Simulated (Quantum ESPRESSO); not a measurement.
A run of Quantum ESPRESSO 7.5:

pw.in

```
&CONTROL
  calculation = 'scf'
  prefix = 'pwscf'
  outdir = './tmp'
  pseudo_dir = './pseudo'
  tprnfor = .true.
  tstress = .true.
  disk_io = 'low'
/
&SYSTEM
  ibrav = 0
  nat = 4
  ntyp = 2
  ecutwfc = 36
  ecutrho = 216
  nbnd = 21
  input_dft = 'pbesol'
  occupations = 'smearing'
  smearing = 'fd'
  degauss = 0.00367493
/
&ELECTRONS
  conv_thr = 8d-10
  electron_maxstep = 120
  mixing_beta = 0.5
/
ATOMIC_SPECIES
Li     6.9400 Li.GGA_PBE-JTH.UPF
Ag   107.8682 Ag.GGA_PBE-JTH.UPF
CELL_PARAMETERS angstrom
  -3.1680000000    0.0000000000   -3.1680000000
   0.0000000000   -3.1680000000   -3.1680000000
  -3.1680000000   -3.1680000000    0.0000000000
ATOMIC_POSITIONS crystal
Li     0.5029286000    0.4991905900    0.5024558700
Li     0.9948177900    0.9992339900    0.0008178200
Ag     0.2502406600    0.2479993000    0.2447837400
Ag     0.7520129600    0.7535761300    0.7519425600
K_POINTS automatic
7 7 7 0 0 0
```

pp_density.in

```
&INPUTPP
  prefix = 'pwscf'
  outdir = './tmp'
  filplot = 'density.dat'
  plot_num = 0
/
&PLOT
  nfile = 1
  filepp(1) = 'density.dat'
  iflag = 3
  output_format = 6
  fileout = 'density.cube'
/
```

The input pp_potential.in:

```
&INPUTPP
  prefix = 'pwscf'
  outdir = './tmp'
  filplot = 'potential.dat'
  plot_num = 11
/
&PLOT
  nfile = 1
  filepp(1) = 'potential.dat'
  iflag = 3
  output_format = 6
  fileout = 'potential.cube'
/
```

Contents of pp_potential_ks.in:

```
&INPUTPP
  prefix = 'pwscf'
  outdir = './tmp'
  filplot = 'potential_ks.dat'
  plot_num = 1
/
&PLOT
  nfile = 1
  filepp(1) = 'potential_ks.dat'
  iflag = 3
  output_format = 6
  fileout = 'potential_ks.cube'
/
```

Potentials or basis: JTH 2.0 PBE.

Run with:

```bash
$ OMP_NUM_THREADS=1 pw.x -in pw.in > pw.out
$ OMP_NUM_THREADS=1 pp.x -in pp_density.in > pp_density.out
$ OMP_NUM_THREADS=1 pp.x -in pp_potential.in > pp_potential.out
$ OMP_NUM_THREADS=1 pp.x -in pp_potential_ks.in > pp_potential_ks.out
```

Hardware: 1 thread of Intel(R) Xeon(R) Platinum 8259CL CPU @ 2.50GHz (Skylake/Cascade Lake), on a shared host.

Problem. How long does it take, and how much memory?

Solution. Wall time 2.1 min on 1 thread of Intel(R) Xeon(R) Platinum 8259CL CPU @ 2.50GHz (Skylake/Cascade Lake) (shared host), peak memory 0.21 GiB. Counts: scf iterations 10, k pools 1, bands 21, k points 172, g dense 23049.
